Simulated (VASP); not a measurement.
# Zn: equation of state with PBEsol

Crystal: Zn.

```
Zn
1.0
     0.00000    1.96478    1.96478
     1.96478    0.00000    1.96478
     1.96478    1.96478    0.00000
Zn
1
Direct
  0.00000 0.00000 0.00000
```

This isn't the form of Zn at room conditions, which is hcp.

- Program: VASP 6.6.1
- Task: equation of state
- Functional: PBEsol
- Potentials or basis: VASP PAW PBE potentials, release 64 (Zn)
- Cutoff: 520 eV
- k mesh: 12 × 12 × 12
- Occupations: fermi-dirac, width 0.05 eV
- Spin: no spin polarisation
- Ladder: free
- Further INCAR settings: ALGO = Normal; EDIFF = 1e-07; NBANDS = 12

* Equilibrium volume: 14.18 Å³/atom (rough: see the caveat)
* Bulk modulus: 86 GPa (rough)

Energy against volume, from the lowest point:
```tsv
volume (Å³/atom)	energy (meV/atom)
14.259	0.00
14.563	2.53
14.866	7.96
15.169	15.97
15.473	26.22
15.776	38.42
16.080	52.31
```

All runs of the series together: 52 s on 1 thread of Intel(R) Xeon(R) 6975P-C (Granite Rapids), on a shared host.

Caveat: the minimum lies near or beyond the end of the volumes run; the PAW data sets were made with another functional, which shifts forces and pressure a little.
